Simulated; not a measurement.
# CsAu: straining the crystal, uniaxial strain along a

One table from this session's results is given with a row withheld; the runs are named, their logs left out.

Method: DFT LDA, scalar-relativistic, plane waves, PAW.

## Starting point

Symmetry: Pm-3m, No. 221, cubic system. Conventional cell: a = 4.258 Å, b = 4.258 Å, c = 4.258 Å, α = 90.00°, β = 90.00°, γ = 90.00°. Around Cs (site symmetry m-3m) lie 8 Au at 3.69 Å. Around Au (site symmetry m-3m) lie 8 Cs at 3.69 Å.

Structure file:

```
Cs Au
1.0
     4.25800    0.00000    0.00000
     0.00000    4.25800    0.00000
     0.00000    0.00000    4.25800
Cs Au
1 1
Direct
  0.50000 0.50000 0.50000
  0.00000 0.00000 0.00000
```

The structure comes from the Crystallography Open Database.

Set-up of the first run:

(A quick probe on a coarse mesh, which set the mesh and smearing, is not shown.)

The input, input.yaml:

```yaml
crystal:
  lattice:
    - [4.258, 0.0, 0.0]
    - [0.0, 4.258, 0.0]
    - [0.0, 0.0, 4.258]
  atoms:
    - { symbol: Cs, position: [0.5, 0.5, 0.5] }
    - { symbol: Au, position: [0.0, 0.0, 0.0] }
basis:
  ecutwfc: 420
kpoints:
  mp_grid: { grid: [6, 6, 6] }
hamiltonian:
  xc: lda
scf:
  occupations: { method: gaussian, width: 0.02 }
output:
  forces: true
  stress: true
  eigenvalues: true
  write_density: true
  write_potential: true
  elf: true
  volumetric_format: npy
relax:
  adjacent_minimum: "off"
  f_tol: 0.005
  max_steps: 80
  cell: { stress_tol: 0.05 }
```

Run with:

```
dft run input.yaml --threads 1 --pin off --max-ram 2560MiB --backend cpu --events-out ev --progress --plain --runs-dir out
```

Steps of the session up to this table: Relaxing cell and atoms; Relaxation repeated; The unstrained reference; Band edges over the zone; Strain -1.0 %; The gap over the whole zone at -1.0 %; At +1.0 %; Seeking the band edges at +1.0 %; At -2.0 %; The gap over the whole zone at -2.0 %; At +2.0 %; Band edges over the zone at +2.0 %; Strain -3.0 %; Band edges over the zone at -3.0 %; Strain +3.0 %; Seeking the band edges at +3.0 %.

One of the session's tables, all rows but one given; the rest of the session is left out.

Lengths are those of the vectors of the cell that was run; stresses in GPa:

```
strain (%)  ΔE (meV/atom)  a (Å)  b (Å)  c (Å)
      -3.0            1.2  3.926  4.093  4.093
      -2.0            0.5  3.966  4.077  4.077
      -1.0              ?      ?      ?      ?
      +0.0            0.0  4.047  4.047  4.047
      +1.0            0.1  4.088  4.028  4.028
      +2.0            0.5  4.128  4.012  4.012
      +3.0            1.2  4.169  3.995  3.995
```

Q: Estimate the row for strain (%) = -1.0 from the others.

Worked estimate for «ΔE (meV/atom)». A straight line through the neighbours (-2.0, 0.5) and (0.0, 0.0) gives 0.5 + (0.0 − 0.5) × (-1.0 + 2.0) / (0.0 + 2.0) = 0.2; a parabola fitted to 4 rows on both sides gives 0.1.

**Answer.** ΔE (meV/atom): 0.1; a (Å): 4.007; b (Å): 4.060; c (Å): 4.060. In «ΔE (meV/atom)» the line misses by +0.1 and the parabola by 0.0.

ΔE is over the unstrained cell. Stress in GPa, positive in compression, on the Cartesian axes of the input.

Time and hardware: 17 timed runs behind this (inputs of 2 atoms) took 1.3 to 13 s of wall time each (median 4.5 s), on one thread of Arm Neoverse V1 or Intel Xeon 6975P-C (Granite Rapids). Of these: LDA single point (2 runs), 1.3 s each; LDA cell relaxation (8 runs), 6.1 to 13 s each. This isn't a like-for-like benchmark. The hosts were shared, so the times are rough. The program was a development build.
